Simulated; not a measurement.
**SCF settings study, IrO$_{2}$**

The cell (6 atoms) is IrO$_{2}$ as a measured crystal structure (space group P4_2/mnm). The computed pressure is over 10 GPa in size, so the cell is far from the computed equilibrium volume (the chosen U may not suit it). Source: COD entry 2101854; the sample's temperature and pressure aren't taken into account, and it need not be the stable phase.

```yaml
crystal:
  lattice:
    - [4.50510, 0.00000, 0.00000]
    - [0.00000, 4.50510, 0.00000]
    - [0.00000, 0.00000, 3.15860]
  atoms:
    - { symbol: Ir, position: [0.00000, 0.00000, 0.00000] }
    - { symbol: Ir, position: [0.50000, 0.50000, 0.50000] }
    - { symbol: O, position: [0.30770, 0.30770, 0.00000] }
    - { symbol: O, position: [0.19230, 0.80770, 0.50000] }
    - { symbol: O, position: [0.69230, 0.69230, 0.00000] }
    - { symbol: O, position: [0.80770, 0.19230, 0.50000] }
```

Numbers behind element symbols give the atom's place in this list.

The calculation used a development build ahead of 0.2.0, DFT, LDA+U, PAW, plane waves, scalar-relativistic.

| Setting | Value |
| --- | --- |
| Hubbard term (Dudarev form) | U − J = 2.7 eV on Ir d, on Löwdin-orthonormalised all-electron atomic orbitals |
| Plane-wave cutoff | 420 eV |
| k-point mesh | 5×5×7 (Γ-centred) |
| Occupations | Fermi–Dirac smearing, 0.03 eV |
| Spin | collinear, starting moments Ir1 1.00, Ir2 1.00 μB |

Moments by site are taken inside atomic spheres; the rest lies between them.

The starting density is a sum of atomic densities. β is the mixing step of the charge; the magnetisation has a step of its own, which the program sets unless it is named.

A small moment in a metal is sensitive to the mesh and the smearing. A static U favours moments and orbital order; the result depends on U and need not be the measured state. Only one magnetic start was run, with no search, so the state need not be the lowest.

The run was started with:
```sh
dft run input.yaml --threads 2 --pin off --max-ram 5120MiB --backend cpu --events-out ev --progress --plain --runs-dir out
```

Machine: 2 threads of Arm Neoverse V1, with other jobs on the host.

Each row changes the named settings. The search for lower states is off throughout, and rows that name a mixer don't switch to direct minimisation unless they say so. “A, then B” is a new run with the settings A changed by B. Counts include iterations that the program adds to test a close or to solve more bands, and some failed runs stop two short of their limit.

```csv
settings,iteration limit,outcome,wall time (s),result against the default run
default SCF settings,default,converged in 16 iterations,6.2,reference
"Anderson, β 1.2, history 8",80,input refused,0.02,"invalid value for `scf.mixing.beta`: must be finite and in (0, 1]; got 1.2"
"Anderson, β 1.2, history 8, then β lowered to 0.3",80,converged in 19 iterations,6.9,the same free energy
"MSR1 mixing, preconditioner none",80,converged in 17 iterations,6.8,the same free energy
iteration limit 5,5,not converged after 5 iterations,2.5,cut off early
"iteration limit 5, then iteration limit raised to 200",200,converged in 16 iterations,6.1,the same free energy
"Broyden, β 0.4, magnetisation mixing 0.1",80,converged in 25 iterations,9.2,the same free energy
"Broyden, β 0.7, preconditioner local Kerker",80,converged in 17 iterations,7.3,the same free energy
cutoff 120 eV,80,converged in 16 iterations,2.3,"free energy shifted by +60928 meV/atom, so these numbers say nothing of the material, forces change by up to 2.230 eV/Å, pressure -33.6 GPa against -10.3"
"Broyden, β 0.4, magnetisation mixing 1.6",80,converged in 18 iterations,6.9,the same free energy
"one k-point (Gamma), no switch to direct minimisation",80,converged in 14 iterations,0.97,"free energy shifted by -199 meV/atom, forces change by up to 0.371 eV/Å, pressure -29.4 GPa against -10.3, moments Ir1 0.00, Ir2 0.00 μB against Ir1 0.09, Ir2 0.09"
"Fermi–Dirac width 0.001 eV, no switch to direct minimisation",80,converged in 15 iterations,6.1,"free energy shifted by +0.6 meV/atom, zero-width estimate shifted by -0.2 meV/atom, forces change by up to 0.003 eV/Å"
"linear mixing, β 0.7, Kerker",80,not converged after 80 iterations,39,wanders
"linear mixing, β 0.7, Kerker, then preconditioner removed",80,not converged after 80 iterations,81,cycles
"linear mixing, β 0.7, Kerker, then mixing history raised to 8",80,converged in 18 iterations,7.5,the same free energy
"linear mixing, β 0.7, Kerker, then iteration limit raised to 200",200,not converged after 200 iterations,110,wanders
"linear mixing, β 0.7, Kerker, then β lowered to 0.175",80,not converged after 80 iterations,15,slow
```

With the default settings (MSR1 mixing, preconditioner Kerker) the run converges, weakly magnetic, site moments Ir1 0.09, Ir2 0.09 μB, total 0.44 μB per cell, no gap on the k-mesh. At the default threshold and band count the same state takes 16 iterations at best (“default SCF settings”) and 25 at worst (“Broyden, β 0.4, magnetisation mixing 0.1”). 6 of 17 runs gave no result.
